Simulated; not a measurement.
A plane-wave DFT run (scalar-relativistic PAW potentials unless the input names others): input and command.

```yaml
crystal:
  lattice:
    - [2.8630706609, -1.6529946168, -2.3563003513]
    - [0.0, 3.3059892335, -2.3563003513]
    - [8.4828666895, 4.8975853667, 6.98275638]
  atoms:
    - { symbol: Ba, position: [0.9952268461, 0.9952268461, 0.9308663525] }
    - { symbol: Ba, position: [0.9950953383, 0.9950953383, 0.2558864176] }
    - { symbol: Ba, position: [0.9951610922, 0.9951610922, 0.593376385] }
    - { symbol: Ti, position: [0.4808303977, 0.4808303977, 0.0919449284] }
    - { symbol: Ti, position: [0.4808961516, 0.4808961516, 0.4294348959] }
    - { symbol: Ti, position: [0.4809619056, 0.4809619056, 0.7669248633] }
    - { symbol: O, position: [0.51162204, 0.0222456197, 0.0815523747] }
    - { symbol: O, position: [0.5116877939, 0.0223113736, 0.4190423422] }
    - { symbol: O, position: [0.5117535478, 0.0223771275, 0.7565323096] }
    - { symbol: O, position: [0.0222456197, 0.51162204, 0.0815523747] }
    - { symbol: O, position: [0.0223113736, 0.5116877939, 0.4190423422] }
    - { symbol: O, position: [0.0223771275, 0.5117535478, 0.7565323096] }
    - { symbol: O, position: [0.5116542184, 0.5116542184, 0.2467120069] }
    - { symbol: O, position: [0.5117199724, 0.5117199724, 0.5842019743] }
    - { symbol: O, position: [0.5117857263, 0.5117857263, 0.9216919417] }
basis:
  ecutwfc: 420
kpoints:
  mp_grid: { grid: [6, 6, 2] }
hamiltonian:
  xc: PBE-sol
scf:
  occupations: { method: gaussian, width: 0.05 }
  max_iter: 60
output:
  forces: true
  eigenvalues: true
  stress: true
```

```bash
dft run input.yaml --threads 2 --pin off --max-ram 5120MiB --backend cpu --events-out ev --progress --plain --runs-dir out
```

**Question.** What is wrong with this input?

**Answer.** The program refuses it, because of an unknown functional (hamiltonian.xc: "pbe" → "PBE-sol"; the functional meant is spelt pbesol). With the sound run's settings it is accepted.

Abridged log:
```
Error: YAML parse error: error: line 27 column 7: hamiltonian.xc: unknown variant `PBE-sol`, expected one of `lda`, `lda-pw`, `pw92`, `pbe`, `pbesol`, `rpbe`, `revpbe`, `blyp`, `pbe0`, `revpbe0`, `b3lyp`, `b3lyp5`, `hse06`, `wpbeh`, `hiss`, `lc_wpbe`, `cam_b3lyp`, `hf`, `r2scan`, `r2scanh`, `r2scan0`, `r2scan50`
  --> <input>:27:7
   |
25 |   mp_grid: { grid: [6, 6, 2] }
26 | hamiltonian:
27 |   xc: PBE-sol
   |       ^ hamiltonian.xc: unknown variant `PBE-sol`, expected one of `lda`, `lda-pw`, `pw92`, `pbe`, `pbesol`, `rpbe`, `revpbe`, `blyp`, `pbe0`, `revpbe0`, `b3lyp`, `b3lyp5`, `hse06`, `wpbeh`, `hiss`, `lc_wpbe`, `cam_b3lyp`, `hf`, `r2scan`, `r2scanh`, `r2scan0`, `r2scan50`
28 | scf:
29 |   occupations: { method: gaussian, width: 0.05 }
   |
```